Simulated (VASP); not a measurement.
Runs of VASP 6.6.1 on SiF4. The typed cell holds 10 atoms: a = 4.685 Å, b = 4.685 Å, c = 7.651 Å, α = 90.00°, β = 90.00°, γ = 109.47°. 

```csv
level,gap on the mesh (eV),pressure (GPa),largest force (eV/Å)
PBEsol,4.52,(a),47.77
RPBE,4.72,22.6,48.12
AM05,4.63,19.6,47.86
SCAN,5.35,(b),46.91
BLYP,4.61,21.1,47.25
```

Alike in all rows: task band structure; potentials or basis VASP PAW PBE potentials, release 64 (Si, F); no spin polarisation; cell atoms moved 0.5 Å in one direction; k mesh 5 × 5 × 3; cutoff (eV) 520; smearing fermi-dirac 0.05 eV.

**Question.** Estimate the missing entries.

**Answer.** (a) 18.9; (b) 15.7.

Caveats: the PAW data sets were made with another functional, which shifts forces and pressure a little.

Runs at the PBE level aren't shown here.

Timing: 5 timed runs behind this (inputs of 10 atoms) took 6 to 20 min of wall time each (median 6.7 min), on one MPI rank of Intel Xeon Platinum 8488C (Sapphire Rapids). The hosts were shared, so the times are rough.
